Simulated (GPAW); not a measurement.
# LiO (Pm-3m) in GPAW: single point with PBE

Aim: the single point of LiO with PBE.

All numbers are computed with GPAW 26.7.0; they aren't measurements. Logs are shortened: lines on timing, memory, paths and dates and some standing lists are left out, and cuts for length are marked. The log counts tension as positive stress, the text compression.

### Step 1. The crystal as given

The structure is cubic, space group Pm-3m (No. 221). The conventional cell has a = 2.538 Å, b = 2.538 Å, c = 2.538 Å, α = 90.00°, β = 90.00°, γ = 90.00°. O (site symmetry m-3m) is surrounded by 8 Li at 2.20 Å. Li (site symmetry m-3m) is surrounded by 8 O at 2.20 Å.

The cell comes from a database or a generator and needn't be the stable form of this composition.

### Step 2. Single point, PBE

run.py

```python
from ase.dft.bandgap import bandgap
from ase.io import read, write
from ase.units import GPa
from gpaw import GPAW, PW

atoms = read('POSCAR')

calc = GPAW(mode=PW(650),
            xc='PBE',
            kpts={'size': (8, 8, 8), 'gamma': True},
            occupations={'name': 'fermi-dirac', 'width': 0.05},
            nbands=11,
            maxiter=120,
            txt='gpaw.txt')
atoms.calc = calc
energy = atoms.get_potential_energy()
forces = atoms.get_forces()
stress = atoms.get_stress()
calc.write('gs.gpw')
write('result.traj', atoms)
print(f'Energy: {energy:.6f} eV')
print('Forces (eV/A):')
print(forces.round(4))
print('Stress (GPa):', (stress / GPa).round(3))
print('Fermi level:', round(calc.get_fermi_level(), 4), 'eV')
print(f'Gap: {bandgap(calc)[0]:.4f} eV, direct: {bandgap(calc, direct=True)[0]:.4f} eV')
```

POSCAR

```
LiO
1.0
    2.5381210000      0.0000000000      0.0000000000
    0.0000000000      2.5381210000      0.0000000000
    0.0000000000      0.0000000000      2.5381210000
O Li
1 1
Direct
    0.0000000000      0.0000000000      0.0000000000
    0.5000000000      0.5000000000      0.5000000000
```

Potentials or basis: GPAW PAW data sets (gpaw-data 1.2.1), pw.

Command:

```bash
$ OMP_NUM_THREADS=1 python run.py
```

gpaw.txt:

```text
__  _  _
 | _ |_)|_||  |
 |__||  | ||/\| - 26.7.0

Input parameters:
  mode=PW(ecut=650.0),
  kpts=MonkhorstPack(size=(8, 8, 8), gamma=True),
  maxiter=120,
  nbands=11,
  occupations=Occupations(name='fermi-dirac', width=0.05),
  xc=XC(name='PBE')

Diagonalizing LCAO Hamiltonian
Converting LCAO to pw mode
   .-----.
  /|     |
 * |     |
 | .-Li--.
 |/     /
 O-----*

Atoms  # Å, Bohr magnetons
|   | symbol |        x |        y |        z |    initial magnetic moments |
|---|--------|----------|----------|----------|-----------------------------|
| 0 |      O | 0.000000 | 0.000000 | 0.000000 | ( 0.0000,  0.0000,  0.0000) |
| 1 |     Li | 1.269060 | 1.269060 | 1.269060 | ( 0.0000,  0.0000,  0.0000) |

Unit cell  # Å
| periodic |        x |        y |        z |  lengths |    angles |
|----------|----------|----------|----------|----------|-----------|
|      yes | 2.538121 | 0.000000 | 0.000000 | 2.538121 | 90.000000 |
|      yes | 0.000000 | 2.538121 | 0.000000 | 2.538121 | 90.000000 |
|      yes | 0.000000 | 0.000000 | 2.538121 | 2.538121 | 90.000000 |

Number of symmetries: 48
Symmetry operations  # r_c * U_cc + t_c -> r_c
|    | kind |            matrix            |
|----|------|------------------------------|
|  0 |  E   |  1, 0, 0,  0, 1, 0,  0, 0, 1 |
|  1 |  σ   |  1, 0, 0,  0, 1, 0,  0, 0,-1 |
|  2 |  σ   |  1, 0, 0,  0, 0, 1,  0, 1, 0 |
|  3 |  C4  |  1, 0, 0,  0, 0, 1,  0,-1, 0 |
|  4 |  C4  |  1, 0, 0,  0, 0,-1,  0, 1, 0 |
|  5 |  σ   |  1, 0, 0,  0, 0,-1,  0,-1, 0 |
|  6 |  σ   |  1, 0, 0,  0,-1, 0,  0, 0, 1 |
|  7 |  C2  |  1, 0, 0,  0,-1, 0,  0, 0,-1 |
|  8 |  σ   |  0, 1, 0,  1, 0, 0,  0, 0, 1 |
|  9 |  C2  |  0, 1, 0,  1, 0, 0,  0, 0,-1 |
| 10 |  C3  |  0, 1, 0,  0, 0, 1,  1, 0, 0 |
| 11 |  S6  |  0, 1, 0,  0, 0, 1, -1, 0, 0 |
| 12 |  S6  |  0, 1, 0,  0, 0,-1,  1, 0, 0 |
| 13 |  C3  |  0, 1, 0,  0, 0,-1, -1, 0, 0 |
| 14 |  C4  |  0, 1, 0, -1, 0, 0,  0, 0, 1 |
| 15 |  S4  |  0, 1, 0, -1, 0, 0,  0, 0,-1 |
| 16 |  C3  |  0, 0, 1,  1, 0, 0,  0, 1, 0 |
| 17 |  S6  |  0, 0, 1,  1, 0, 0,  0,-1, 0 |
| 18 |  σ   |  0, 0, 1,  0, 1, 0,  1, 0, 0 |
| 19 |  C4  |  0, 0, 1,  0, 1, 0, -1, 0, 0 |
| 20 |  C2  |  0, 0, 1,  0,-1, 0,  1, 0, 0 |
| 21 |  S4  |  0, 0, 1,  0,-1, 0, -1, 0, 0 |
| 22 |  S6  |  0, 0, 1, -1, 0, 0,  0, 1, 0 |
| 23 |  C3  |  0, 0, 1, -1, 0, 0,  0,-1, 0 |
| 24 |  S6  |  0, 0,-1,  1, 0, 0,  0, 1, 0 |
| 25 |  C3  |  0, 0,-1,  1, 0, 0,  0,-1, 0 |
| 26 |  C4  |  0, 0,-1,  0, 1, 0,  1, 0, 0 |
| 27 |  σ   |  0, 0,-1,  0, 1, 0, -1, 0, 0 |
| 28 |  S4  |  0, 0,-1,  0,-1, 0,  1, 0, 0 |
| 29 |  C2  |  0, 0,-1,  0,-1, 0, -1, 0, 0 |
| 30 |  C3  |  0, 0,-1, -1, 0, 0,  0, 1, 0 |
| 31 |  S6  |  0, 0,-1, -1, 0, 0,  0,-1, 0 |
| 32 |  C4  |  0,-1, 0,  1, 0, 0,  0, 0, 1 |
| 33 |  S4  |  0,-1, 0,  1, 0, 0,  0, 0,-1 |
| 34 |  S6  |  0,-1, 0,  0, 0, 1,  1, 0, 0 |
| 35 |  C3  |  0,-1, 0,  0, 0, 1, -1, 0, 0 |
| 36 |  C3  |  0,-1, 0,  0, 0,-1,  1, 0, 0 |
| 37 |  S6  |  0,-1, 0,  0, 0,-1, -1, 0, 0 |
| 38 |  σ   |  0,-1, 0, -1, 0, 0,  0, 0, 1 |
| 39 |  C2  |  0,-1, 0, -1, 0, 0,  0, 0,-1 |
| 40 |  σ   | -1, 0, 0,  0, 1, 0,  0, 0, 1 |
| 41 |  C2  | -1, 0, 0,  0, 1, 0,  0, 0,-1 |
| 42 |  C2  | -1, 0, 0,  0, 0, 1,  0, 1, 0 |
| 43 |  S4  | -1, 0, 0,  0, 0, 1,  0,-1, 0 |
| 44 |  S4  | -1, 0, 0,  0, 0,-1,  0, 1, 0 |
| 45 |  C2  | -1, 0, 0,  0, 0,-1,  0,-1, 0 |
| 46 |  C2  | -1, 0, 0,  0,-1, 0,  0, 0, 1 |
| 47 |  i   | -1, 0, 0,  0,-1, 0,  0, 0,-1 |

BZ-sampling:
  Number of BZ points: 512
  Number of IBZ points: 35

  Monkhorst-Pack size: [8, 8, 8]
  Monkhorst-Pack shift: [0.0625, 0.0625, 0.0625]

K-points  # in reciprocal-cell coordinates
|     |                                coordinates |     weight |
|-----|--------------------------------------------|------------|
|   0 | (  0.00000000,   0.00000000,   0.00000000) | 0.00195312 |
|   1 | (  0.12500000,   0.00000000,   0.00000000) | 0.01171875 |
|   2 | (  0.12500000,   0.12500000,   0.00000000) | 0.02343750 |
|   3 | (  0.12500000,   0.12500000,   0.12500000) | 0.01562500 |
|   4 | (  0.25000000,   0.00000000,   0.00000000) | 0.01171875 |
|   5 | (  0.25000000,   0.12500000,   0.00000000) | 0.04687500 |
|   6 | (  0.25000000,   0.12500000,   0.12500000) | 0.04687500 |
|   7 | (  0.25000000,   0.25000000,   0.00000000) | 0.02343750 |
|   8 | (  0.25000000,   0.25000000,   0.12500000) | 0.04687500 |
|   9 | (  0.25000000,   0.25000000,   0.25000000) | 0.01562500 |
| ... |                                            |            |
|  34 | (  0.50000000,   0.50000000,   0.50000000) | 0.00195312 |

Plane wave coefficients: 632
Cutoff: 650.0 eV

Spin-components: 1 (collinear spins)
Bands:           11
Projectors:      8
Spin-degeneracy: 2
Datatype:        complex128

Parallelization:
  kpt:    1
  domain: 1
  band:   1

Density:
  Valence electrons: 7.0
  Components: 1
  Grid points: [15 15 15]
  Charge: 0.0  # |e|

Potential:
  Grid points: [15 15 15]

species:
  O:
    name:    Oxygen
    Z:       8.0
    valence: 6
    core:    2
    charge:  0.0  # [|e|]
    compensation charges:
      type: gauss
      rc: 0.21  # [Å]
      lmax: 2
    cutoffs:
      filter: 1.17  # [Å]
      core: 0.83  # [Å]
    projectors
    | kind |    occ | energy [eV] | rcut [Å] |
    |------|--------|-------------|----------|
    |   2s |  2.000 |     -23.961 |    0.688 |
    |   2p |  4.000 |      -9.029 |    0.598 |
    |    s |        |       3.251 |    0.688 |
    |    p |        |      18.182 |    0.598 |
    |    d |        |       0.000 |    0.619 |

    Using partial waves for O as LCAO basis

  Li:
    name:    Lithium
    Z:       3.0
    valence: 1
    core:    2
    charge:  0.0  # [|e|]
    compensation charges:
      type: gauss
      rc: 0.33  # [Å]
      lmax: 2
    cutoffs:
      filter: 1.91  # [Å]
      core: 2.55  # [Å]
    projectors
    | kind |    occ | energy [eV] | rcut [Å] |
    |------|--------|-------------|----------|
    |   2s |  1.000 |      -2.874 |    1.058 |
    |   2p |  0.000 |      -1.090 |    1.058 |
    |    s |        |      24.337 |    1.058 |

    Using partial waves for Li as LCAO basis

Reference energy: -2243.640121  # eV

eigensolver:
  PPCG
  Converge bands: occupied
  niter=2

density mixing:
  MSR1-Mixer
  Pratt-step length: 0.05
  Maximum mixing coefficient: 0.75
  Old densities: 10
  SVD Regularization: 0.005
  Good broyden scale: 1.0
  Trust region scale: 1.0
  Backstep threshold: 4.0
  History deletion threshold: 6.0
  Fourier metric: weight=20.0, sigma=0.015

occupation numbers:
  Fermi-Dirac:
    width: 0.0500  # eV

poisson solver:
  ecut: 5200.0  # eV

xc functional:
  name: PBE with 2 nearest neighbor stencil

convergence criteria:
- Maximum [total energy] change in last 3 cyles: 0.0005 eV / valence electron
- Maximum integral of absolute [dens]ity change: 0.0001 electrons / valence electron
- Maximum integral of absolute [eigenst]ate change: 4e-08 eV^2 / valence electron
maximum number of iterations: 120

SCF iterations
|iter     | |      energy | eigst |  dens |
|---------|-|-------------|-------|-------|
|iter:   1| |   -8.996943 | -0.18 |       |
|iter:   2| |   -8.984125 | -3.14 | -1.27 |
|iter:   3| |   -8.940058 | -2.65 | -1.31 |
|iter:   4| |   -8.942168 | -4.14 | -1.73 |
|iter:   5| |   -8.942885c| -4.23 | -2.13 |
|iter:   6| |   -8.942884c| -7.00 | -3.40 |
|iter:   7| |   -8.942885c| -7.43c| -3.78 |
|iter:   8| |   -8.942885c| -8.46c| -5.06c|

Converged in 8 steps
Energy contributions relative to reference atoms: (reference = -2243.640121)

Energy contributions:
  Kinetic:           8.640085
  Coulomb:          -9.017646
  Zero:              0.186491
  External:          0.000000
  Xc:               -8.743975
  Entropy:          -0.015679
  Spinorbit:         0.000000
  ----------------------------
  Free energy:      -8.950724
  Extrapolated:     -8.942885

dipole moment: (-7.158690, -7.158690, -7.158690)  # |e|*Ang

Fermi level: 1.939
Eigenvalues  # (at kpt = [0.000, 0.000, 0.000])
| band index |      eig [eV] | occ [0-2] |
|------------|---------------|-----------|
|          0 |       -15.621 |     2.000 |
|          1 |         1.786 |     1.912 |
|          2 |         1.786 |     1.912 |
|          3 |         1.786 |     1.912 |
|          4 |        10.652 |     0.000 |
|          5 |        19.259 |     0.000 |
|          6 |        19.259 |     0.000 |
|          7 |        22.830 |     0.000 |
|          8 |        22.830 |     0.000 |
|          9 |        22.830 |     0.000 |
|         10 |        39.137 |     0.000 |

No gap
No difference between direct/indirect transitions

Forces  # eV/Ang
|        x |        y |        z |
|----------|----------|----------|
| -0.00000 | -0.00000 | -0.00000 |  # O    0
| -0.00000 |  0.00000 | -0.00000 |  # Li   1

Stress tensor  # eV/Ang^3
|         x |         y |        z |
|-----------|-----------|----------|
|  0.034920 | -0.000000 | 0.000000 |
| -0.000000 |  0.034920 | 0.000000 |
|  0.000000 |  0.000000 | 0.034920 |

# Writing to gs.gpw (mode='')
```

Wall time 3.8 s (1 thread of Arm Neoverse V2, shared host); peak memory 0.13 GiB.

What came out:

```
Free energy            : -8.9507 eV
Pressure               : -5.6 GPa
Band gap on the k mesh : none (metal or under the smearing width)
```

Caveat: the cutoff is short for stress and forces, so pressures can be off by a GPa or more; an odd number of electrons without spin polarisation forces a metal; a magnetic or distorted state may lie lower.
